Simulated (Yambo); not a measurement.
# BeSe in Yambo: convergence with bands in self energy

BeSe:

```
Se Be
1.0
     0.00000    2.53500    2.53500
     2.53500    0.00000    2.53500
     2.53500    2.53500    0.00000
Se Be
1 1
Cartesian
  3.8025 3.8025 3.8025
  0.0000 0.0000 0.0000
```

| Quantity | Value |
| --- | --- |
| Program | Yambo 5.3.0 |
| Task | G0W0 quasiparticle levels |
| Functional | PBEsol |
| Potentials or basis | PseudoDojo 0.4 SR PBEsol stringent |
| Cutoff | 1442 eV |
| Density cutoff | 5769 eV |
| k mesh | 4 × 4 × 4 |
| Occupations | fixed |
| Spin | no spin polarisation |
| k mesh of the self-consistent run | 10 × 10 × 10 |
| Random integration of the Coulomb term | yes |
| Direction of the field or of q to 0 | x + y + z |
| Broadening | 0.1 eV |
| States corrected | Γ and the k points of the band edges |
| Frequency dependence of W | plasmon pole |
| Terminator of the band sum in the self-energy | none |
| Quasiparticle equation | linearised (Newton) |
| Imaginary frequency of the plasmon-pole fit | 27.2114 eV |
| Bands in the response | 214 |
| Bands in the self-energy | 34 |
| Cutoff of the response matrix | 18 Ry |
| Cutoff of exchange and Vxc | 106 Ry |
| Bands corrected (first, last) | [14, 16] |

These are the settings of the first run; the series varies bands in self energy, with any setting tied to it.

```tsv
bands in self energy	quasiparticle gap at the points computed (eV)
34	3.125
54	3.268
94	3.378
214	3.448
```

Not settled before the last step: the quasiparticle gap at the points computed (to 0.05 eV). The tightest run that finished is the yardstick and may itself not be fully converged.

Caveat, for the tightest run too: the k mesh is coarse (spacing up to 0.54 Å⁻¹), so the values aren't converged; this version prints the column dSc/dw multiplied by 27.2.

Run times: 4 timed runs behind this (inputs of 2 atoms) took 73 s to 25 min of wall time each, on one thread of Intel Xeon Platinum 8259CL (Skylake/Cascade Lake). The hosts were shared, so the times are rough. The ground-state runs before Yambo's aren't counted.
